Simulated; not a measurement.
# Debugging a calculation of Al$_{2}$O$_{3}$

Someone meant to compute Al$_{2}$O$_{3}$ with LDA, plane waves and PAW and wrote this input.

```yaml
crystal:
  lattice:
    - [1.500843248, 0.8665122532, 5.76671378]
    - [-1.500843248, 0.8665122532, 5.76671378]
    - [0.0, -1.7330245065, 5.76671378]
  atoms:
    - { symbol: Al, position: [0.80706128, 0.80706128, 0.80706128] }
    - { symbol: Al, position: [0.30673961, 0.30673961, 0.30673961] }
    - { symbol: O, position: [0.97182741, 0.97182741, 0.97182741] }
    - { symbol: O, position: [0.41787587, 0.41787587, 0.41787587] }
    - { symbol: O, position: [0.19349481, 0.19349481, 0.19349481] }
basis:
  ecutwfc: 420
kpoints:
  mp_grid: { grid: [12, 12, 12] }
hamiltonian:
  xc: lda
  hubbard: { sites: [{ species: Fe, l: d, u_eff: 4.0 }] }
scf:
  occupations: { method: gaussian, width: 0.02 }
output:
  forces: true
  stress: true
  eigenvalues: true
```

Command:

```bash
dft run input.yaml --threads 1 --pin off --max-ram 2560MiB --backend cpu --events-out ev --progress --plain --runs-dir out
```

Output, shortened:

```text
Error: inconsistent input (hamiltonian.hubbard.sites[].species, crystal.atoms): hamiltonian.hubbard: Fe is not a species of this cell
```

Problem. Name the fault and the cure.

Solution. The fault is a Hubbard U on a species that isn't in the cell. The entry names no atom of the cell. The cure is the entry removed.

The change to the input:

```diff
 hamiltonian:
-  hubbard: { sites: [{ species: Fe, l: d, u_eff: 4.0 }] }
```

With the mended input the run converges and gives a gap on the mesh of 4.22 eV, a largest force of 0.019 eV/Å.

The mended run took 23 s on 1 thread of Arm Neoverse V1, with other jobs on the host, peak memory 0.41 GiB.

This form isn't the usual stable structure of the compound.